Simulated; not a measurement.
Li2EuGeS4: what a change of scf.mixing.algorithm, scf.mixing.beta, scf.n_extra_bands does

Computed with a plane-wave PAW code (scalar-relativistic, PAW set soft_2): PBEsol, collinear spin, 420 eV cutoff, k-mesh 8×8×8. These are the settings of the reference run.

Cell:

```cif
data_structure
_symmetry_space_group_name_H-M 'P 1'
_symmetry_Int_Tables_number 1
_cell_length_a 5.9167
_cell_length_b 5.9167
_cell_length_c 5.9167
_cell_angle_alpha 113.489
_cell_angle_beta 113.489
_cell_angle_gamma 101.704
_cell_volume 157.29
loop_
_atom_site_label
_atom_site_type_symbol
_atom_site_fract_x
_atom_site_fract_y
_atom_site_fract_z
_atom_site_occupancy
Li1 Li 0.75000 0.25000 0.50000 1
Li2 Li 0.25000 0.75000 0.50000 1
Eu1 Eu 0.00000 0.00000 0.00000 1
Ge1 Ge 0.50000 0.50000 0.00000 1
S1 S 0.46870 0.46870 0.59993 1
S2 S 0.53130 0.13124 0.00000 1
S3 S 0.86876 0.86876 0.40007 1
S4 S 0.13124 0.53130 0.00000 1
```

The reference run of this cell is solved again as a single point with these keys changed:

| key | reference run | changed run |
| --- | --- | --- |
| scf.mixing.algorithm | not typed | msr1 |
| scf.mixing.beta | not typed | 0.3 |
| scf.n_extra_bands | not typed | 32 |

Problem. How far do the results move?

Solution. 

| quantity | reference run | changed run |
| --- | --- | --- |
| energy, changed less reference (meV an atom) | 0 | 0.0 |
| pressure (GPa) | 0.0 | 0.0 |
| largest force (eV/Å) | 0.00 | 0.00 |
| gap on the mesh (eV) | 0.00 | 0.00 |
| moment of the cell (μB) | 7.00 | 7.00 |

The results hardly move, so these settings together matter little here, or the typed value is the one that the program takes anyway. It took 18 iterations.

Caveats: the reference run: 4f shell without a U, which puts 4f levels too near the Fermi level; the reference run: open f or d shells may hold a state above the lowest; a single point, atoms not relaxed again.

Of two timed runs behind this (inputs of 8 atoms), the shorter needed 27 s of wall time and the longer 35 s, on 8 threads of Arm Neoverse V2. Of these: PBEsol cell relaxation, 35 s. Launch command: `dft run input.yaml --threads 8 --pin off --max-ram 14336MiB --backend cpu --events-out ev --progress --plain --runs-dir out`. The hosts were shared, so the times are rough. The program was a development build.
